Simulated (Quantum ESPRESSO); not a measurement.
# LaSi2 (I4_1/amd) in Quantum ESPRESSO: further runs

The runs below take LaSi2 through single point, equation of state, band structure, with LDA.

All numbers are computed with Quantum ESPRESSO 7.5; they aren't measurements. Logs are shortened: lines on timing, memory, paths and dates and some standing lists are left out, and cuts for length are marked.

## 1. The crystal as given

The structure is tetragonal, space group I4_1/amd (No. 141). The conventional cell has a = 4.281 Å, b = 4.281 Å, c = 13.750 Å, α = 90.00°, β = 90.00°, γ = 90.00°. Around La (site symmetry -4m2) lie 12 Si at 3.13 to 3.24 Å. Si (site symmetry 2mm) has 3 Si at 2.31 to 2.42 Å as nearest neighbours.

## 2. Single point, LDA, 19.74 Å³/atom

Contents of pw.in:

```
&CONTROL
  calculation = 'scf'
  prefix = 'pwscf'
  outdir = './tmp'
  pseudo_dir = './pseudo'
  tstress = .true.
  disk_io = 'nowf'
/
&SYSTEM
  ibrav = 0
  nat = 6
  ntyp = 2
  ecutwfc = 45
  ecutrho = 360
  nbnd = 27
  occupations = 'smearing'
  smearing = 'fd'
  degauss = 0.00367493
/
&ELECTRONS
  conv_thr = 1.2d-09
  electron_maxstep = 120
  mixing_beta = 0.5
/
ATOMIC_SPECIES
La   138.9055 la_lda_v1.uspp.F.UPF
Si    28.0850 si_lda_v1.uspp.F.UPF
CELL_PARAMETERS angstrom
  -2.0968040657    2.0968040657    6.7346544974
   2.0968040657   -2.0968040657    6.7346544974
   2.0968040657    2.0968040657   -6.7346544974
ATOMIC_POSITIONS crystal
La     0.7500000000    0.2500000000    0.5000000000
La     0.0000000000    0.0000000000    0.0000000000
Si     0.5840000000    0.5840000000    0.0000000000
Si     0.3340000000    0.8340000000    0.5000000000
Si     0.1660000000    0.6660000000    0.5000000000
Si     0.4160000000    0.4160000000    0.0000000000
K_POINTS automatic
9 9 9 0 0 0
```

Potentials or basis: GBRV 1.5 LDA.

The run is started by

```console
> OMP_NUM_THREADS=1 mpirun -n 2 pw.x -nk 2 -in pw.in > pw.out
```

pw.out:

```text
This program is part of the open-source Quantum ESPRESSO suite
     for quantum simulation of materials; please cite
         "P. Giannozzi et al., J. Phys.:Condens. Matter 21 395502 (2009);
         "P. Giannozzi et al., J. Phys.:Condens. Matter 29 465901 (2017);
         "P. Giannozzi et al., J. Chem. Phys. 152 154105 (2020);
     in publications or presentations arising from this work. More details at

     Message from routine setup:
     using ibrav=0 with symmetry is DISCOURAGED, use correct ibrav instead

     K-points division:     npool     =       2
     Subspace diagonalization in iterative solution of the eigenvalue problem:
     a serial algorithm will be used

     G-vector sticks info
     --------------------
     sticks:   dense  smooth     PW     G-vecs:    dense   smooth      PW
     Sum        4069    2033    631                92065    32507    5615

     Using Slab Decomposition

     bravais-lattice index     =            0
     lattice parameter (alat)  =      13.9057  a.u.
     unit-cell volume          =     799.2591 (a.u.)^3
     number of atoms/cell      =            6
     number of atomic types    =            2
     number of electrons       =        38.00
     number of Kohn-Sham states=           27
     kinetic-energy cutoff     =      45.0000  Ry
     charge density cutoff     =     360.0000  Ry
     scf convergence threshold =      1.2E-09
     mixing beta               =       0.5000
     number of iterations used =            8  plain     mixing
     Exchange-correlation= SLA  PZ   NOGX NOGC
                           (   1   1   0   0   0   0   0)

     celldm(1)=  13.905707  celldm(2)=   0.000000  celldm(3)=   0.000000
     celldm(4)=   0.000000  celldm(5)=   0.000000  celldm(6)=   0.000000

     crystal axes: (cart. coord. in units of alat)
               a(1) = (  -0.284947   0.284947   0.915211 )
               a(2) = (   0.284947  -0.284947   0.915211 )
               a(3) = (   0.284947   0.284947  -0.915211 )

     reciprocal axes: (cart. coord. in units 2 pi/alat)
               b(1) = ( -0.000000  1.754714  0.546322 )
               b(2) = (  1.754714 -0.000000  0.546322 )
               b(3) = (  1.754714  1.754714  0.000000 )

     PseudoPot. # 1 for La read from file:
     la_lda_v1.uspp.F.UPF
     Pseudo is Ultrasoft + core correction, Zval = 11.0
     Generated by new atomic code, or converted to UPF format
     Using radial grid of  995 points,  8 beta functions with:
                l(1) =   0
                l(2) =   0
                l(3) =   1
                l(4) =   1
                l(5) =   2
                l(6) =   2
                l(7) =   3
                l(8) =   3
     Q(r) pseudized with  8 coefficients,  rinner =    1.700   1.700   1.700
                                                       1.700   1.700   1.700
                                                       1.700

     PseudoPot. # 2 for Si read from file:
     si_lda_v1.uspp.F.UPF
     Pseudo is Ultrasoft + core correction, Zval =  4.0
     Generated by new atomic code, or converted to UPF format
     Using radial grid of  899 points,  6 beta functions with:
                l(1) =   0
                l(2) =   0
                l(3) =   1
                l(4) =   1
                l(5) =   2
                l(6) =   2
     Q(r) pseudized with  8 coefficients,  rinner =    0.900   0.900   0.900
                                                       0.900   0.900

     atomic species   valence    mass     pseudopotential
     La               11.00   138.90550     La( 1.00)
     Si                4.00    28.08500     Si( 1.00)

     16 Sym. Ops., with inversion, found ( 8 have fractional translation)

   Cartesian axes

     site n.     atom                  positions (alat units)
         1        La     tau(   1) = (   0.0000000   0.2849467   0.4576054  )
         2        La     tau(   2) = (   0.0000000   0.0000000   0.0000000  )
         3        Si     tau(   3) = (   0.0000000   0.0000000   1.0689662  )
         4        Si     tau(   4) = (   0.2849467   0.0000000   0.6113608  )
         5        Si     tau(   5) = (   0.2849467   0.0000000   0.3038500  )
         6        Si     tau(   6) = (  -0.0000000  -0.0000000   0.7614554  )

     number of k points=    75  Fermi-Dirac smearing, width (Ry)=  0.0037
                       cart. coord. in units 2pi/alat
        k(    1) = (   0.0000000   0.0000000   0.0000000), wk =   0.0027435
        k(    2) = (   0.1949682   0.1949682   0.0000000), wk =   0.0109739
        k(    3) = (   0.3899365   0.3899365   0.0000000), wk =   0.0109739
        k(    4) = (   0.5849047   0.5849047   0.0000000), wk =   0.0109739
        k(    5) = (   0.7798729   0.7798729   0.0000000), wk =   0.0109739
        k(    6) = (   0.1949682  -0.0000000   0.0607025), wk =   0.0219479
[... 67 lines left out ...]
        k(   74) = (  -0.0000000  -0.0000000   0.4856198), wk =   0.0054870
        k(   75) = (  -0.0000000   1.5597458  -0.0000000), wk =   0.0109739

     Dense  grid:    92065 G-vectors     FFT dimensions: (  96,  96,  90)

     Smooth grid:    32507 G-vectors     FFT dimensions: (  60,  60,  60)

     Initial potential from superposition of free atoms

     starting charge      37.9403, renormalised to      38.0000

     negative rho (up, down):  1.658E-01 0.000E+00
     Starting wfcs are   56 randomized atomic wfcs

     Self-consistent Calculation

     iteration #  1     ecut=    45.00 Ry     beta= 0.50
     Davidson diagonalization with overlap
     ethr =  1.00E-02,  avg # of iterations =  2.0

     Threshold (ethr) on eigenvalues was too large:
     Diagonalizing with lowered threshold

     Davidson diagonalization with overlap
     ethr =  8.29E-05,  avg # of iterations =  7.0

     negative rho (up, down):  1.390E-01 0.000E+00

     total energy              =    -243.25671603 Ry
     estimated scf accuracy    <       0.03853584 Ry

     iteration #  2     ecut=    45.00 Ry     beta= 0.50
     Davidson diagonalization with overlap
     ethr =  1.01E-04,  avg # of iterations =  1.8

     negative rho (up, down):  1.207E-01 0.000E+00

     total energy              =    -243.25729649 Ry
     estimated scf accuracy    <       0.00642226 Ry

     iteration #  3     ecut=    45.00 Ry     beta= 0.50
     Davidson diagonalization with overlap
     ethr =  1.69E-05,  avg # of iterations =  6.0

     negative rho (up, down):  1.130E-01 0.000E+00

     total energy              =    -243.25754763 Ry
     estimated scf accuracy    <       0.00058528 Ry

     iteration #  4     ecut=    45.00 Ry     beta= 0.50
     Davidson diagonalization with overlap
     c_bands:  1 eigenvalues not converged
     c_bands:  1 eigenvalues not converged
     c_bands:  1 eigenvalues not converged
     c_bands:  1 eigenvalues not converged
     c_bands:  2 eigenvalues not converged
     c_bands:  1 eigenvalues not converged
     ethr =  1.54E-06,  avg # of iterations = 12.6

     negative rho (up, down):  1.134E-01 0.000E+00

     total energy              =    -243.25769871 Ry
     estimated scf accuracy    <       0.00000971 Ry

     iteration #  5     ecut=    45.00 Ry     beta= 0.50
     Davidson diagonalization with overlap
     ethr =  2.55E-08,  avg # of iterations =  6.8
[... 6 lines left out ...]
     iteration #  6     ecut=    45.00 Ry     beta= 0.50
     Davidson diagonalization with overlap
     ethr =  6.66E-09,  avg # of iterations =  4.0

     negative rho (up, down):  1.134E-01 0.000E+00

     total energy              =    -243.25772309 Ry
     estimated scf accuracy    <       0.00000064 Ry

     iteration #  7     ecut=    45.00 Ry     beta= 0.50
     Davidson diagonalization with overlap
     ethr =  1.69E-09,  avg # of iterations =  3.8

     negative rho (up, down):  1.134E-01 0.000E+00

     total energy              =    -243.25772327 Ry
     estimated scf accuracy    <          5.3E-09 Ry

     iteration #  8     ecut=    45.00 Ry     beta= 0.50
     Davidson diagonalization with overlap
     ethr =  1.40E-11,  avg # of iterations = 10.0

     negative rho (up, down):  1.134E-01 0.000E+00

     total energy              =    -243.25772330 Ry
     estimated scf accuracy    <       0.00000002 Ry

     iteration #  9     ecut=    45.00 Ry     beta= 0.50
     Davidson diagonalization with overlap
     ethr =  1.40E-11,  avg # of iterations =  4.7

     negative rho (up, down):  1.134E-01 0.000E+00

     End of self-consistent calculation

          k = 0.0000 0.0000 0.0000 (  4047 PWs)   bands (ev):

   -20.3465 -20.2654  -4.7074  -4.0080  -4.0080  -3.9824  -3.9824  -3.7690
     0.3373   3.3856   3.4830   8.3461   8.3461   9.1853   9.2251   9.6787
     9.6787  11.1476  11.1953  12.2793  12.7521  13.3082  13.3082  13.3314
    13.4275  13.4275  14.3046

          k = 0.1950 0.1950 0.0000 (  4076 PWs)   bands (ev):

   -20.3384 -20.2627  -4.6542  -4.0975  -4.0755  -4.0627  -4.0295  -3.7598
     0.6521   3.3552   3.6330   7.6002   7.7215   8.9451   9.3308   9.9063
    10.1921  11.2867  11.4849  12.0877  12.3015  12.6154  13.0310  13.6961
    13.7166  13.8904  14.0355

          k = 0.3899 0.3899 0.0000 (  4074 PWs)   bands (ev):

   -20.3176 -20.2568  -4.5236  -4.3006  -4.2202  -4.1751  -4.1352  -3.7678
     1.3177   3.3686   3.5905   6.9776   7.0145   8.1080   9.0340  10.2213
    10.5403  11.4692  11.6339  11.9846  12.0006  12.2306  13.7237  14.1609
    14.2804  14.3246  14.4369

          k = 0.5849 0.5849 0.0000 (  4076 PWs)   bands (ev):

   -20.2917 -20.2527  -4.4340  -4.4123  -4.3649  -4.2713  -4.1685  -3.8172
     1.8043   2.9021   3.6140   6.1245   7.4089   7.8416   8.5894   9.9573
    10.3357  10.4714  12.0720  12.7250  13.0598  13.7101  14.2463  14.3495
    14.4122  14.5403  14.7188

          k = 0.7799 0.7799 0.0000 (  4058 PWs)   bands (ev):

   -20.2693 -20.2560  -4.4631  -4.4542  -4.4046  -4.3429  -4.0433  -3.9106
     1.9743   2.2544   4.2043   5.1103   7.7834   7.9573   8.7621   9.5659
    10.1991  10.2861  12.6008  13.1820  13.8047  14.0650  14.5103  14.5829
    14.6049  14.6541  14.6701

          k = 0.1950-0.0000 0.0607 (  4073 PWs)   bands (ev):

   -20.3419 -20.2647  -4.6751  -4.0990  -4.0527  -4.0109  -3.9651  -3.7726
     0.5160   3.1881   3.7587   7.6561   8.2687   9.0701   9.5163   9.6700
     9.6891  11.0921  11.7377  12.1427  12.6317  12.7235  12.9822  13.2531
    13.7323  13.9921  14.1139

          k = 0.3899 0.1950 0.0607 (  4079 PWs)   bands (ev):

   -20.3274 -20.2603  -4.5837  -4.2929  -4.2048  -4.0621  -4.0111  -3.7711
     1.0509   3.2273   3.8345   6.7985   7.6500   8.5429   9.1886   9.9759
    10.5950  11.2805  11.4348  11.9506  12.0984  12.4771  13.2053  13.7551
    13.8589  14.2504  14.3890
[... 444 lines left out ...]
   -20.3074 -20.2943  -4.3860  -4.2964  -4.1189  -4.0678  -3.9336  -3.9322
     1.3620   1.7083   5.7834   6.3914   7.9178   8.0869   9.3909   9.5283
    10.1794  10.2288  11.6700  11.7442  13.2493  13.3888  14.0131  14.0223
    14.1673  14.2625  14.4885

          k =-0.0000 1.1698-0.0000 (  4092 PWs)   bands (ev):

   -20.2980 -20.2796  -4.6633  -4.3931  -4.1630  -4.0261  -4.0019  -3.8699
     1.9073   2.2478   4.6463   6.5672   7.1897   7.9212   9.5307   9.5756
     9.9589  10.2987  11.1129  12.3715  13.0952  13.2880  13.9487  14.0109
    14.3132  14.5531  14.6249

          k = 0.1950 1.3648-0.0000 (  4101 PWs)   bands (ev):

   -20.2972 -20.2909  -4.4833  -4.3320  -4.1184  -4.0980  -3.9984  -3.9237
     1.7327   1.8198   5.4317   6.1638   7.5420   8.0081   9.4896   9.5412
     9.9783  10.4668  11.5254  11.9874  13.3290  13.6977  13.8999  13.9016
    14.1501  14.4268  14.5530

          k =-0.0000-0.0000 0.4856 (  4092 PWs)   bands (ev):

   -20.3133 -20.2992  -4.3651  -4.2057  -4.0973  -4.0973  -3.8891  -3.8891
     1.1442   1.5244   5.9495   6.6652   8.3856   8.3856   9.5111   9.5664
     9.5664   9.6390  12.3097  12.3097  13.0956  13.2290  13.6906  13.8602
    14.0766  14.4114  14.4115

          k =-0.0000 1.5597-0.0000 (  4092 PWs)   bands (ev):

   -20.3046 -20.3025  -4.3479  -4.2817  -4.1077  -4.0885  -3.9350  -3.8839
     1.4248   1.4441   6.0536   6.3575   7.9818   8.3399   9.4043   9.5460
     9.6805  10.3506  11.7113  11.7532  13.2695  13.3672  13.8849  14.1236
    14.1515  14.4167  14.4799

     the Fermi energy is    12.0557 ev

!    total energy              =    -243.25772330 Ry
     estimated scf accuracy    <          4.6E-10 Ry
     smearing contrib. (-TS)   =      -0.00199538 Ry
     internal energy E=F+TS    =    -243.25572792 Ry

     The total energy is F=E-TS. E is the sum of the following terms:
     one-electron contribution =      14.24000363 Ry
     hartree contribution      =      13.91823895 Ry
     xc contribution           =    -115.69027975 Ry
     ewald contribution        =    -155.72369074 Ry

     convergence has been achieved in   9 iterations

     Computing stress (Cartesian axis) and pressure

     negative rho (up, down):  1.134E-01 0.000E+00
          total   stress  (Ry/bohr**3)                   (kbar)     P=       45.63
   0.00026187  -0.00000000  -0.00000000           38.52       -0.00       -0.00
  -0.00000000   0.00026187  -0.00000000           -0.00       38.52       -0.00
  -0.00000000  -0.00000000   0.00040689           -0.00       -0.00       59.86

=------------------------------------------------------------------------------=
   JOB DONE.
=------------------------------------------------------------------------------=
```

Run time: 3.4 min. Hardware: 2 MPI ranks of Intel Xeon Platinum 8488C (Sapphire Rapids), shared host; peak memory 1.2 GiB.

What came out:

```
Free energy            : -3309.6899 eV
Pressure               : 4.6 GPa
Band gap on the k mesh : none (metal or under the smearing width)
```

## 3. Single point, LDA, 20.16 Å³/atom

pw.in, as its differences from that of step 2:

```diff
@@ -28,5 +28,5 @@
 CELL_PARAMETERS angstrom
-  -2.0968040657    2.0968040657    6.7346544974
-   2.0968040657   -2.0968040657    6.7346544974
-   2.0968040657    2.0968040657   -6.7346544974
+  -2.1115707780    2.1115707780    6.7820832044
+   2.1115707780   -2.1115707780    6.7820832044
+   2.1115707780    2.1115707780   -6.7820832044
 ATOMIC_POSITIONS crystal
```

Potentials or basis: GBRV 1.5 LDA.

The run is started by

```console
> OMP_NUM_THREADS=1 mpirun -n 2 pw.x -nk 2 -in pw.in > pw.out
```

Wall time 3 min (2 MPI ranks of Intel Xeon Platinum 8488C (Sapphire Rapids), shared host); peak memory 1.2 GiB.

The run converged. Its results:

```yaml
Free_energy: -3309.7440 eV
Pressure: 2.3 GPa
Band_gap_on_the_k_mesh: none (metal or under the smearing width)
```

## 4. Single point, LDA, 20.58 Å³/atom

pw.in, as its differences from that of step 3:

```diff
@@ -28,5 +28,5 @@
 CELL_PARAMETERS angstrom
-  -2.1115707780    2.1115707780    6.7820832044
-   2.1115707780   -2.1115707780    6.7820832044
-   2.1115707780    2.1115707780   -6.7820832044
+  -2.1261337953    2.1261337953    6.8288576701
+   2.1261337953   -2.1261337953    6.8288576701
+   2.1261337953    2.1261337953   -6.8288576701
 ATOMIC_POSITIONS crystal
```

The run is started by

```console
> OMP_NUM_THREADS=1 mpirun -n 2 pw.x -nk 2 -in pw.in > pw.out
```

Wall time 4.6 min (2 MPI ranks of Intel Xeon Platinum 8488C (Sapphire Rapids), shared host); peak memory 1.2 GiB.

Results (log left out):

```yaml
Free_energy: -3309.7648 eV
Pressure: 0.3 GPa
Band_gap_on_the_k_mesh: none (metal or under the smearing width)
```

## 5. Single point, LDA, 21.00 Å³/atom

pw.in, as its differences from that of step 4:

```diff
@@ -28,5 +28,5 @@
 CELL_PARAMETERS angstrom
-  -2.1261337953    2.1261337953    6.8288576701
-   2.1261337953   -2.1261337953    6.8288576701
-   2.1261337953    2.1261337953   -6.8288576701
+  -2.1405000000    2.1405000000    6.8750000000
+   2.1405000000   -2.1405000000    6.8750000000
+   2.1405000000    2.1405000000   -6.8750000000
 ATOMIC_POSITIONS crystal
```

The run is started by

```console
> OMP_NUM_THREADS=1 mpirun -n 2 pw.x -nk 2 -in pw.in > pw.out
```

It took 4.5 min on 2 MPI ranks of Intel Xeon Platinum 8488C (Sapphire Rapids), shared host; peak memory 1.3 GiB.

Results (log left out):

| Property | Result |
| --- | --- |
| Free energy | -3309.7559 eV |
| Pressure | -1.5 GPa |
| Band gap on the k mesh | none (metal or under the smearing width) |

## 6. Single point, LDA, 21.42 Å³/atom

pw.in, as its differences from that of step 5:

```diff
@@ -28,5 +28,5 @@
 CELL_PARAMETERS angstrom
-  -2.1405000000    2.1405000000    6.8750000000
-   2.1405000000   -2.1405000000    6.8750000000
-   2.1405000000    2.1405000000   -6.8750000000
+  -2.1546759098    2.1546759098    6.9205311282
+   2.1546759098   -2.1546759098    6.9205311282
+   2.1546759098    2.1546759098   -6.9205311282
 ATOMIC_POSITIONS crystal
```

Potentials or basis: GBRV 1.5 LDA.

The run is started by

```console
> OMP_NUM_THREADS=1 mpirun -n 2 pw.x -nk 2 -in pw.in > pw.out
```

It took 4.1 min on 2 MPI ranks of Intel Xeon Platinum 8488C (Sapphire Rapids), shared host; peak memory 1.3 GiB.

The run converged. Its results:

```yaml
Free_energy: -3309.7203 eV
Pressure: -3.1 GPa
Band_gap_on_the_k_mesh: none (metal or under the smearing width)
```

## 7. Single point, LDA, 21.84 Å³/atom

pw.in, as its differences from that of step 6:

```diff
@@ -28,5 +28,5 @@
 CELL_PARAMETERS angstrom
-  -2.1546759098    2.1546759098    6.9205311282
-   2.1546759098   -2.1546759098    6.9205311282
-   2.1546759098    2.1546759098   -6.9205311282
+  -2.1686677039    2.1686677039    6.9654709013
+   2.1686677039   -2.1686677039    6.9654709013
+   2.1686677039    2.1686677039   -6.9654709013
 ATOMIC_POSITIONS crystal
```

The run is started by

```console
> OMP_NUM_THREADS=1 mpirun -n 2 pw.x -nk 2 -in pw.in > pw.out
```

Run time: 4.3 min. Hardware: 2 MPI ranks of Intel Xeon Platinum 8488C (Sapphire Rapids), shared host; peak memory 1.3 GiB.

Results (log left out):

```yaml
Free_energy: -3309.6609 eV
Pressure: -4.5 GPa
Band_gap_on_the_k_mesh: none (metal or under the smearing width)
```

## 8. Single point, LDA, 22.26 Å³/atom

pw.in, as its differences from that of step 7:

```diff
@@ -28,5 +28,5 @@
 CELL_PARAMETERS angstrom
-  -2.1686677039    2.1686677039    6.9654709013
-   2.1686677039   -2.1686677039    6.9654709013
-   2.1686677039    2.1686677039   -6.9654709013
+  -2.1824812464    2.1824812464    7.0098381542
+   2.1824812464   -2.1824812464    7.0098381542
+   2.1824812464    2.1824812464   -7.0098381542
 ATOMIC_POSITIONS crystal
```

The run is started by

```console
> OMP_NUM_THREADS=1 mpirun -n 2 pw.x -nk 2 -in pw.in > pw.out
```

Wall time 4.6 min (2 MPI ranks of Intel Xeon Platinum 8488C (Sapphire Rapids), shared host); peak memory 1.3 GiB.

The run converged. Its results:

| Item | Value |
| --- | --- |
| Free energy | -3309.5801 eV |
| Pressure | -5.8 GPa |
| Band gap on the k mesh | none (metal or under the smearing width) |

## 9. Equation of state, LDA

Potentials or basis: GBRV 1.5 LDA.

This step only gathers the single runs of the series.

Results:

```
Equilibrium volume                        : 20.66 Å³/atom
Bulk modulus at fixed shape and positions : 91 GPa
Pressure derivative of the bulk modulus   : 4.4
```

Energy against volume, from the lowest point:
```
volume (Å³/atom)  energy (meV/atom)
          19.740              12.48
          20.160               3.47
          20.580               0.00
          21.000               1.49
          21.420               7.42
          21.840              17.32
          22.260              30.78
```

Caveat: the cell was scaled at fixed shape and fractional positions, which overstates the stiffness of a crystal with free parameters, most of all of layers and chains.

(Part 1 of 2 ends here.)
